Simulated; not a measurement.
Cr: frozen-core PAW against all-electron methods

```
Cr
1.0
    -1.44195    1.44195    1.44195
     1.44195   -1.44195    1.44195
     1.44195    1.44195   -1.44195
Cr
1
Cartesian
  0.0000 0.0000 0.0000
```

Conventional cell: a = 2.884 Å, b = 2.884 Å, c = 2.884 Å, α = 90.00°, β = 90.00°, γ = 90.00°. Cr (atom 1) has 8 Cr at 2.50 Å as nearest neighbours.

The cell comes from COD entry 5000220, which wasn't checked; take it as a given geometry.

All numbers are computed: DFT, r2SCAN, PAW with the program's default frozen-core files, scalar-relativistic; DFT, r2SCAN, all-electron LAPW, scalar-relativistic.

For PAW: a Γ-centred 16×16×16 k mesh, Fermi–Dirac smearing of 0.03 eV, cutoff 500 eV, spin-polarised from start moments Cr 3 μB (the moments died away, and the run ended non-magnetic); the PAW files were made with PBE, and the program remakes their frozen cores for this functional. LAPW targets a basis error of 0.5 meV/atom. The runs share mesh, smearing and spin set-up. Plane-wave (PAW) pressures include the program's estimate of the Pulay term.

Stress and pressure are positive in compression.

Levels count from the Fermi level.

```json
{"quantity": "pressure (GPa)", "PAW": "-14.20", "LAPW": "-14.33"}
{"quantity": "highest filled level at Γ (eV)", "PAW": "-0.912", "LAPW": "-0.909"}
{"quantity": "lowest empty level at Γ (eV)", "PAW": "1.390", "LAPW": "1.394"}
{"quantity": "highest filled level at P (eV)", "PAW": "-2.413", "LAPW": "-2.413"}
{"quantity": "lowest empty level at P (eV)", "PAW": "1.782", "LAPW": "1.782"}
{"quantity": "highest filled level at N (eV)", "PAW": "-2.457", "LAPW": "-2.455"}
{"quantity": "lowest empty level at N (eV)", "PAW": "0.867", "LAPW": "0.858"}
```

PAW's pressure differs from the LAPW value by +0.12 GPa.

Time and hardware: of two timed runs behind this, the shorter needed 8.8 s of wall time and the longer 34 s, on one thread (processor not recorded). The program was a development build.
